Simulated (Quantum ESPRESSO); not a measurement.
TiRh under changes of volume

One of the cells (15.116 Å³/atom); the others are scaled copies at fixed shape and fractional positions:

```
Rh Ti
1.0
     3.11520    0.00000    0.00000
     0.00000    3.11520    0.00000
     0.00000    0.00000    3.11520
Rh Ti
1 1
Direct
  0.00000 0.00000 0.00000
  0.50000 0.50000 0.50000
```

The cell comes from a database or a generator and needn't be the stable form of this composition.

| Item | Value |
| --- | --- |
| Program | Quantum ESPRESSO 7.5 |
| Functional | LDA |
| Potentials or basis | GBRV 1.5 LDA |
| Cutoff | 612 eV |
| Density cutoff | 4898 eV |
| k mesh | 9 × 9 × 9 |
| Occupations | fermi-dirac, width 0.05 eV |
| Spin | no spin polarisation |

```tsv
volume (Å³/atom)	energy over the lowest point (meV/atom)	pressure (GPa)
14.209	0.00	-1.2
14.511	6.41	-5.6
14.813	20.62	-9.5
15.116	?	?
15.418	69.11	-16.0
15.720	101.96	-18.8
16.023	139.69	-21.2
```

Task: What does the run at 15.116 Å³/atom give?

Result: Energy over the lowest point 41.81 meV/atom; pressure -12.9 GPa.

Worked out: A Birch-Murnaghan fit of order 3 (a polynomial in V^(-2/3)) to the other rows has its minimum at 14.13 Å³/atom, just outside them, with B0 = V·E''(V) = 224 GPa and B' = 4.5. It gives 41.83 meV/atom at 15.116 Å³/atom, against the run's 41.81, and -dE/dV = -12.9 GPa, against -12.9.

Energies are extrapolated to zero smearing.

Time and hardware: 7 timed runs behind this (LDA single point; inputs of 2 atoms) needed 11 to 20 s of wall time each (median 13 s), on 2 MPI ranks of Intel Xeon Platinum 8375C (Ice Lake). Launch command: `OMP_NUM_THREADS=1 mpirun -n 2 pw.x -nk 2 -in pw.in > pw.out`. The hosts were shared, so the times are rough.
